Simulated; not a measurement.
## Rh as a strained film

All numbers below come from an electronic-structure code, DFT PBE, scalar-relativistic, plane waves, PAW. Settings: 420 eV cutoff, 20×20×14 k-mesh, Gaussian smearing of 0.10 eV, no spin polarisation.

Starting point, cell and atoms relaxed:

```xyz
2
Lattice="1.9150 1.9150 0.0000 -1.9150 1.9150 0.0000 0.0000 0.0000 3.8299" Properties=species:S:1:pos:R:3 pbc="T T T"
Rh    0.0000    0.0000    0.0000
Rh    0.0000    1.9150    1.9150
```

The a-b plane is strained alike in both directions, as on a substrate, while c and the atoms relax within the symmetry that the strain leaves. Stress is positive in compression; energies are free energies at the smearing used, per atom. In a metal the modulus and the response of c depend on the k mesh and the smearing, and in simple metals such as Al they can be off by tens of per cent.

```csv
strain (%),c (Å),σ in plane (GPa),ΔE (meV/atom)
-3.0,3.9345,15.16,37.42
-2.0,3.8994,9.54,15.90
-1.0,3.8651,4.46,3.72
+0.0,3.8299,-0.06,0.00
+1.0,3.7980,-4.21,3.87
+2.0,3.7645,-7.83,14.51
+3.0,3.7311,-11.03,31.16
```

**Question.** Get the biaxial modulus twice, from the stresses and from the energies of the innermost pair.

**Answer.** From stress: M = −Δσ/Δε = (4.46 − (-4.21)) / 0.020 = 433 GPa. Two in-plane directions each store σε/2, so the energy density is Mε²: M = (mean ΔE)/(V ε²) = 3.80 meV / (14.045 Å³ × 0.010²) × 0.16022 GPa Å³/meV = 433 GPa. The two agree.

**Question.** How well does Mε², with M from the stresses, predict the outermost points?

**Answer.** 34.2 meV predicted against 37.4 computed at -3.0 %; 34.2 meV predicted against 31.2 computed at +3.0 %. Compression costs more than stretching, the usual sign of bonds that stiffen as they shorten.

**Question.** How does c respond, and up to what thickness can a film with 1 % or 2 % misfit stay coherent on a thick substrate?

**Answer.** c answers with ε_c = −0.88 ε. In an isotropic solid that ratio is 2ν/(1 − ν), so ν = r/(2 + r) = 0.30. A film of thickness h stores Mε²h per area, 43.3 mJ/m² per nm at 1 %. The Matthews–Blakeslee balance for pure edge misfit dislocations, h = b/(8πf(1 + ν)) × (ln(h/b) + 1), with b taken as the in-plane vector a = 2.71 Å, solved by iteration, gives 2.7 nm at f = 1 % and 0.9 nm at 2 %. This is an isotropic estimate in which the moduli cancel; the real Burgers vector, glide system, anisotropy and slow kinetics can shift it by a factor of a few, mostly upward.

Wall times with 2 atoms in the input, where recorded: PBE single point, 14 s on one thread of Arm Neoverse V1; PBE cell relaxation (6 runs), 52 to 76 s each on one thread of Arm Neoverse V2. Launch command: `dft run input.yaml --threads 1 --pin off --max-ram 2560MiB --backend cpu --events-out ev --progress --plain --runs-dir out`. Each time covers all that its run computed. The hosts were shared, and the program was a development build.
